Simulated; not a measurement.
## Nuclear-site quantities of SrGaSiH as the cell is scaled

```
Sr Ga Si H
1.0
     4.18810    0.00000    0.00000
    -2.09405    3.62700    0.00000
     0.00000    0.00000    5.00250
Sr Ga Si H
1 1 1 1
Direct
  0.00000 0.00000 0.00000
  0.66667 0.33333 0.54940
  0.33333 0.66667 0.44440
  0.66667 0.33333 0.90310
```

Atom numbers follow the list: Sr1, Ga2, Si3, H4.

The cell is COD entry 4124020, as deposited and not checked against the literature; nothing was relaxed.

Level of theory: DFT, PBEsol, all-electron PAW with datasets made for the crystal, scalar-relativistic.

The runs use a Γ-centred 7×7×5 k mesh, Fermi–Dirac smearing of 0.02 eV, cutoff 340 eV (chosen by the program for this cell), no spin polarisation.

The contact density is the mean electron density over the nuclear volume; its changes follow the s electrons' response to bonding and compression. Changes below are taken from the unscaled cell, where it is 400448 e/Å³ at Sr1, 187117 e/Å³ at Ga2, 12771.5 e/Å³ at Si3, 2.70843 e/Å³ at H4.

Volumes at which the program chose other datasets or cutoffs are left out.

The datasets are made afresh for each cell, so very small changes are uncertain.

(1) Tabulate the changes with volume.

## Answers

(1) 
```tsv
V/V(cell)	P (GPa)	Δρ(0) Sr1 (e/Å³)	Δρ(0) Ga2 (e/Å³)	Δρ(0) Si3 (e/Å³)	Δρ(0) H4 (e/Å³)	Vzz Sr1 (10²¹ V/m²)	Vzz Ga2 (10²¹ V/m²)	Vzz Si3 (10²¹ V/m²)	Vzz H4 (10²¹ V/m²)
0.9800	-1.3	0.13	-0.19	-0.20	0.02	3.50	5.90	-2.61	0.29
0.9900	-1.8	0.07	-0.10	-0.10	0.01	3.46	5.85	-2.65	0.28
1.0000	-2.4	0.00	0.00	0.00	0.00	3.41	5.81	-2.68	0.27
1.0100	-2.9	-0.07	0.11	0.10	-0.01	3.37	5.76	-2.71	0.27
1.0200	-3.3	-0.13	0.23	0.20	-0.02	3.34	5.71	-2.74	0.26
1.0400	-4.2	-0.26	0.50	0.42	-0.03	3.26	5.62	-2.80	0.25
```

Run times: 6 timed runs behind this (inputs of 4 atoms) needed 9.3 to 51 s of wall time each (median 21 s), on one thread of AMD EPYC 7R43 (Zen 3) or Intel Xeon 6975P-C (Granite Rapids). Launch command: `dft run input.yaml --threads 1 --pin off --max-ram 4096MiB --backend cpu --events-out ev --progress --plain --runs-dir out`. The hosts were shared, so the times are rough. The program was a development build.
